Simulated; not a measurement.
# BePd: further runs on the relaxed cell

An exercise on one series of results from a longer session: the logs are not shown, and one member is left open.

Computed with an electronic-structure code (DFT PBE, scalar-relativistic, plane waves, PAW, unless a step's input says otherwise).

1 further run of the same task is left out (set aside as unsound or not needed).

## The structure to begin with

The structure is cubic, space group Pm-3m (No. 221). Conventional cell: a = 2.829 Å, b = 2.829 Å, c = 2.829 Å, α = 90.00°, β = 90.00°, γ = 90.00°. Be (site symmetry m-3m) is surrounded by 8 Pd at 2.45 Å. Pd (site symmetry m-3m) is surrounded by 8 Be at 2.45 Å.

Structure file:

```
CELL_PARAMETERS angstrom
2.82876 0.00000 0.00000
0.00000 2.82876 0.00000
0.00000 0.00000 2.82876
ATOMIC_POSITIONS crystal
Be 0.00000 0.00000 0.00000
Pd 0.50000 0.50000 0.50000
```

This cell was relaxed beforehand with the same method: volume 11.32 Å³/atom, gap on the mesh none (metal).

Set-up of the first run:

input.yaml reads:

```yaml
crystal:
  lattice:
    - [2.8287553152, 0.0, 0.0]
    - [0.0, 2.8287553152, 0.0]
    - [0.0, 0.0, 2.8287553152]
  atoms:
    - { symbol: Be, position: [0.0, 0.0, 0.0] }
    - { symbol: Pd, position: [0.5, 0.5, 0.5] }
basis:
  ecutwfc: 420
kpoints:
  mp_grid: { grid: [14, 14, 14] }
  band_path:
    path:
      - [[0.0, 0.0, 0.0], [0.0, 0.5, 0.0], [0.5, 0.5, 0.0], [0.0, 0.0, 0.0], [0.5, 0.5, 0.5], [0.0, 0.5, 0.0]]
      - [[0.5, 0.5, 0.5], [0.5, 0.5, 0.0]]
    npoints: 14
hamiltonian:
  xc: pbe
scf:
  occupations: { method: gaussian, width: 0.1 }
  n_extra_bands: 6
output:
  forces: true
  stress: true
  eigenvalues: true
  populations: true
  dos: { projected: true, de: 0.02, nscf_kmesh: { grid: [21, 21, 21] } }
  bader: true
  write_density: true
  write_potential: true
  elf: true
  volumetric_format: npy
```

The run is started by

```sh
$ dft run input.yaml --threads 1 --pin off --max-ram 2560MiB --backend cpu --events-out ev --progress --plain --runs-dir out
```

Among the steps run: Electronic structure at the relaxed geometry; Back to the database's cell; Point at V/V0 = 0.97; Volume × 1.03; The cell scaled to 0.94 of its volume; Point at V/V0 = 1.06; Point at V/V0 = 0.91; The cell scaled to 1.10 of its volume; Volume × 0.88.

One table of the session follows, with a row left open; its other results are not shown here.

It belongs to the step «Equation of state». 

```
volume (Å³/atom)  energy above the lowest point (meV/atom)  pressure (GPa)
           9.960                                     111.7           29.75
          10.299                                      59.0           20.32
          10.639                                      24.6           12.37
          10.978                                       5.8            5.65
          11.318                                       0.0           -0.02
          11.657                                         ?               ?
          11.997                                      19.9           -8.86
          12.449                                      51.4          -13.30
```

**Question.** Estimate the row for volume (Å³/atom) = 11.657.

Worked estimate for «energy above the lowest point (meV/atom)». A straight line through the neighbours (11.318, 0.0) and (11.997, 19.9) gives 0.0 + (19.9 − 0.0) × (11.657 − 11.318) / (11.997 − 11.318) = 9.9; a parabola fitted to 4 rows on both sides gives 5.4.

As computed: energy above the lowest point (meV/atom): 5.3; pressure (GPa): -4.81. In «energy above the lowest point (meV/atom)» the line misses by +4.6 and the parabola by +0.1.

Wall-clock times with 2 atoms in the input, where recorded: PBE single point (9 runs), 2.1 to 21 s each; PBE cell relaxation, 9.2 s. They ran on one thread of Arm Neoverse V1 or Intel Xeon Platinum 8375C (Ice Lake), where recorded. This isn't a like-for-like benchmark. Some hosts were shared, and the program was a development build.
